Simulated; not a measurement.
Crystal: AsP.

```
CELL_PARAMETERS angstrom
1.84263 1.06384 3.32627
-1.84263 1.06384 3.32627
0.00000 -2.12769 3.32627
ATOMIC_POSITIONS crystal
As 0.77252 0.77252 0.77252
P 0.22748 0.22748 0.22748
```

The cell comes from a database or a generator and needn't be the stable form of this composition.

Base run:

| Property | Result |
| --- | --- |
| Program | unnamed code |
| Functional | HSE06 form with a typed share of exact exchange |
| Potentials or basis | built-in PAW |
| Cutoff | 420 eV (not typed: the program's choice for these potentials) |
| k mesh | 5 × 5 × 5 |
| Occupations | fermi-dirac, width 0.05 eV |
| Spin | no spin polarisation |

Its results: band gap on the k mesh 0.35 eV, indirect (least direct gap 0.87 eV); pressure -1.0 GPa; largest force 0.290 eV/Å.

The run is repeated on the same cell with these changes: share of exact exchange from 0.05 to 0.15. What comes out?

Band gap on the k mesh 0.39 eV, indirect (least direct gap 0.92 eV); pressure -2.2 GPa; largest force 0.402 eV/Å.

Caveats: odd divisions of the mesh miss points on the zone boundary, where band edges often lie, so the gap on the mesh can be too wide; the PAW data sets come from PBE, with cores solved anew for the run's functional, which leaves a small shift of forces and pressure; the thresholds are loose for stress.

A k mesh can miss the band edges.

Of two timed runs behind this (inputs of 2 atoms), the shorter took 26 s of wall time and the longer 27 s, on 2 threads of Arm Neoverse N1. Launch command: `dft run input.yaml --threads 2 --pin off --max-ram 5632MiB --backend cpu --events-out ev --progress --plain --runs-dir out`. The hosts were shared, so the times are rough. The program was a development build.
